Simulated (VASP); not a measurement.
# ScH2 under changes of volume

One of the cells (9.302 Å³/atom); the others are scaled copies at fixed shape and fractional positions:

```xyz
3
Lattice="0.0000 2.4074 2.4074 2.4074 0.0000 2.4074 2.4074 2.4074 0.0000" Properties=species:S:1:pos:R:3 pbc="T T T"
Sc    0.0000    0.0000    0.0000
H     3.6111    3.6111    3.6111
H     1.2037    1.2037    1.2037
```

```yaml
Program: VASP 6.6.1
Functional: PBE
Potentials_or_basis: VASP PAW PBE potentials, release 64 (Sc_sv, H)
Cutoff: 520 eV
k_mesh: 10 × 10 × 10
Occupations: fermi-dirac, width 0.05 eV
Spin: no spin polarisation
```

| volume (Å³/atom) | energy over the lowest point (meV/atom) | pressure (GPa) |
| --- | --- | --- |
| 8.572 | ? | ? |
| 8.755 | 3.37 | 3.9 |
| 8.937 | 0.00 | 1.7 |
| 9.302 | 0.23 | -2.1 |
| 9.484 | 3.39 | -3.8 |
| 9.666 | 8.34 | -5.2 |

What does the run at 8.572 Å³/atom give?

Energy over the lowest point 9.37 meV/atom; pressure 6.3 GPa.

Worked out: A Birch-Murnaghan fit of order 3 (a polynomial in V^(-2/3)) to the other rows has its minimum at 9.11 Å³/atom with B0 = V·E''(V) = 96 GPa and B' = 3.9. It gives 9.42 meV/atom at 8.572 Å³/atom, against the run's 9.37, and -dE/dV = 6.5 GPa, against 6.3.

Energies are extrapolated to zero smearing.

Time and hardware: 6 timed runs behind this (PBE equation of state; inputs of 3 atoms) took 13 to 17 s of wall time each (median 16 s), on one MPI rank of Intel Xeon 6975P-C (Granite Rapids). Launch command: `mpirun -np 1 vasp_std > vasp.out`. The hosts were shared, so the times are rough.
